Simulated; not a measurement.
H interstitial in BN

Method: DFT PBE, scalar-relativistic, plane waves, PAW. Settings: 420 eV cutoff, 3×3×2 k-mesh, shifted by half a step, Gaussian smearing of 0.01 eV, collinear spin in charge 0 alone.

Host crystal, relaxed:

```
B N
1.0
     2.51218    0.00000    0.00000
    -1.25609    2.17561    0.00000
     0.00000    0.00000    8.34316
B N
2 2
Direct
  0.33333 0.66667 0.25000
  0.66667 0.33333 0.75000
  0.33333 0.66667 0.75000
  0.66667 0.33333 0.25000
```

Supercell of 16 atoms, rows in host cell vectors: 2 2 0; 0 -2 0; 0 0 -1. Atoms relax at the host's cell, keeping the symmetry that the supercell leaves at the site. The cell is small, so energies carry finite-size errors of tenths of an eV. The host's Kohn–Sham gap is 4.40 eV. Atoms are taken from and returned to the elements' standard states. Charged cells are corrected for image charges with the computed static dielectric tensor (mean 4.4) and aligned with the host's potential at far atoms (alignment terms reach 0.30 eV). No band-filling term is added, and the Fermi level counts from the host's valence band top.

Defect: H interstitial at (0.000, 0.000, 0.000) of the host cell.

Problem. What is the formation energy of the neutral defect?

Solution. 2.41 eV.

Problem. Does the neutral defect carry a moment, and how do its surroundings relax?

Solution. It changes the cell's moment by 1.00 μB. The nearest neighbours before are 6 B at 2.54 Å, 6 N at 2.54 Å; after relaxation the atoms near the site are 6 B at 2.79 Å, 6 N at 2.79 Å; the largest move is 0.30 Å.

Problem. Charges +1, 0, -1 were computed. Which is stable where in the gap?

Solution. Among the charges computed the stable one is 0 at the valence band top, changing to -1 at 2.64 eV. Other sites of the defect weren't tried. Levels between neighbouring charges: (+1/0) -0.12 eV, (0/-1) 2.64 eV.

Cost: 7 of the runs behind this (inputs of 2 to 17 atoms) took 0.81 to 15 s of wall time each (median 4.1 s), on 1 to 8 threads of Intel Xeon Platinum 8175M (Skylake/Cascade Lake) or Intel Xeon Platinum 8375C (Ice Lake), where recorded. Among them: PBE single point (16 atoms), 0.81 s on 4 threads; PBE relaxation (3 runs, 17 atoms), 7.9 to 15 s each on 4 threads. This isn't a like-for-like benchmark. Some machines were shared, so the times are rough. The program was a development build.
